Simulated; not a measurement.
**NaI, one cell by several methods**

```xyz
2
Lattice="0.0000 3.2364 3.2364 3.2364 0.0000 3.2364 3.2364 3.2364 0.0000" Properties=species:S:1:pos:R:3 pbc="T T T"
Na    0.0000    0.0000    0.0000
I     3.2364    3.2364    3.2364
```

Atoms are numbered in the order listed.

The cell is COD entry 9008681, as deposited and not checked against the literature; nothing was relaxed.

No spin–orbit coupling, which matters for the heavy atoms here.

All numbers are computed: DFT, PBE, PAW with the program's default frozen-core files, scalar-relativistic; DFT, PBE, all-electron PAW with datasets made for the crystal, scalar-relativistic; DFT, PBE, all-electron LAPW, scalar-relativistic.

For PAW: a Γ-centred 8×8×8 k mesh, Fermi–Dirac smearing of 0.02 eV, cutoff 420 eV, no spin polarisation. The crystal-made all-electron datasets (AE datasets) take a cutoff of 260 eV at this cell. LAPW targets a basis error of 1 meV/atom. The runs share mesh, smearing and spin set-up. Plane-wave (PAW) pressures include the program's estimate of the Pulay term.

Stress and pressure are positive in compression.

Levels count from the top of the valence band.

```
                      quantity     PAW  AE datasets    LAPW
                pressure (GPa)    0.42         0.43    0.43
                 band gap (eV)   3.644        3.645   3.644
highest filled level at Γ (eV)   0.000        0.000   0.000
  lowest empty level at Γ (eV)   3.644        3.645   3.644
highest filled level at U (eV)  -0.599       -0.599  -0.599
  lowest empty level at U (eV)   5.220        5.221   5.220
highest filled level at L (eV)  -0.281       -0.281  -0.281
  lowest empty level at L (eV)   5.100        5.100   5.100
```

PAW's pressure differs from the LAPW value by about 0.01 GPa or less.

Time and hardware: 3 timed runs behind this (inputs of 2 atoms) took 5.8 to 11 s of wall time each, on one thread (processor not recorded). The program was a development build.
